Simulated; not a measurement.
A calculation with the program of ScCd (ASE script, structure from a P1 CIF):

Contents of run.py:

```python
import json

import ase.io
import numpy as np

import dft as az

atoms = ase.io.read("ScCd.cif")
atoms.info.pop("occupancy", None)

calculation = (
    az.Crystal.from_ase(atoms)
    .calculation()
    .kpoints(6, 6, 6)
    .functional("revpbe")
    .pseudopotentials(kind="paw", accuracy="standard")
    .occupations(method="fermi_dirac", width=0.05)
    .density()
    .potential()
    .output_files(volumetric_format="npy")
    .electron_localization_function()
    .forces()
    .stress()
    .band_table(publish=True)
)
outcome = calculation.run(threads=2, events_out="events.jsonl")

report = outcome.report
for line in open("events.jsonl"):
    event = json.loads(line)
    if event["event"] == "scf_iter":
        d = event["data"]
        print(f"SCF {d['iter']:3d}  HF = {d['harris_foulkes_ev']:.6f} eV  dr2 = {d['dr2_ev']:.2e} eV")
    elif event["event"] in ("relax_step", "md_step"):
        d = event["data"]
        print(f"{event['event']} {d['step']:3d}  E = {d['lagrangian_ev']:.6f} eV")
np.set_printoptions(precision=5, suppress=True, linewidth=110)
print("converged:", report["converged"], "after", report["n_iterations"], "iterations")
print(f"free energy {report['free_energy_ev']:.6f} eV, Fermi level {report['fermi_energy_ev']:.4f} eV")
for key in ("band_edges_ev", "magnetization_mub", "site_moments_mub", "site_moments_nc_mub", "forces_ev_ang",
                "stress_gpa", "kpoints_frac", "eigenvalues_ev"):
    if report.get(key) is not None:
        print(key, np.array(report[key]), sep="\n")
```

Contents of ScCd.cif:

```cif
data_ScCd
_cell_length_a 3.52625559
_cell_length_b 3.52625559
_cell_length_c 3.52625559
_cell_angle_alpha 90.00000000
_cell_angle_beta 90.00000000
_cell_angle_gamma 90.00000000
_space_group_name_H-M_alt 'P1'
_space_group_name_Hall 'P 1'
_space_group_IT_number 1
loop_
_space_group_symop_operation_xyz
'x,y,z'
loop_
_atom_site_label
_atom_site_type_symbol
_atom_site_symmetry_multiplicity
_atom_site_Wyckoff_symbol
_atom_site_fract_x
_atom_site_fract_y
_atom_site_fract_z
_atom_site_occupancy
Cd1 Cd 1 a -0.0004130000 -0.0018470000 -0.0017300000 1
Sc1 Sc 1 a 0.5012090000 0.5010030000 0.4973920000 1
```

Potentials or basis: SSSP efficiency PAW.

The run is started by

```console
$ python run.py
```

The cell isn't the ideal one: atoms moved at random, drawn with an rms of 0.02 Å.

The cell comes from a database or a generator and needn't be the stable form of this composition.

Question: Write the same calculation in another form: native input, structure typed inline.

Answer: As run:

input.yaml

```yaml
crystal:
  lattice:
    - [3.52625559, 0.0, 0.0]
    - [0.0, 3.52625559, 0.0]
    - [0.0, 0.0, 3.52625559]
  atoms:
    - { symbol: Cd, position: [0.999587, 0.998153, 0.99827] }
    - { symbol: Sc, position: [0.501209, 0.501003, 0.497392] }
hamiltonian:
  xc: revpbe
  pseudopotentials: { kind: paw, accuracy: standard }
kpoints:
  mp_grid: { grid: [6, 6, 6] }
scf:
  occupations: { method: fermi_dirac, width: 0.05 }
output:
  forces: true
  stress: true
  eigenvalues: true
  write_density: true
  write_potential: true
  elf: true
  volumetric_format: npy
```

Potentials or basis: SSSP efficiency PAW.

Run with:

```bash
$ dft run input.yaml --threads 2 --pin off --max-ram 5120MiB --backend cpu --events-out ev --progress --plain --runs-dir out
```

Both were run:

|  | ASE script, structure from a P1 CIF | native input, structure typed inline |
| --- | --- | --- |
| Pressure | 2.7 GPa | 2.7 GPa |
| Largest force | 0.043 eV/Å | 0.043 eV/Å |
| Band gap on the k mesh | none (metal or under the smearing width) | none (metal or under the smearing width) |

Keys that steer only the numerical path or the files written may differ.

Two timed runs behind this (inputs of 2 atoms) took 38 s of wall time each, on 2 threads of Arm Neoverse V1. The hosts were shared, so the times are rough. The program was a development build.
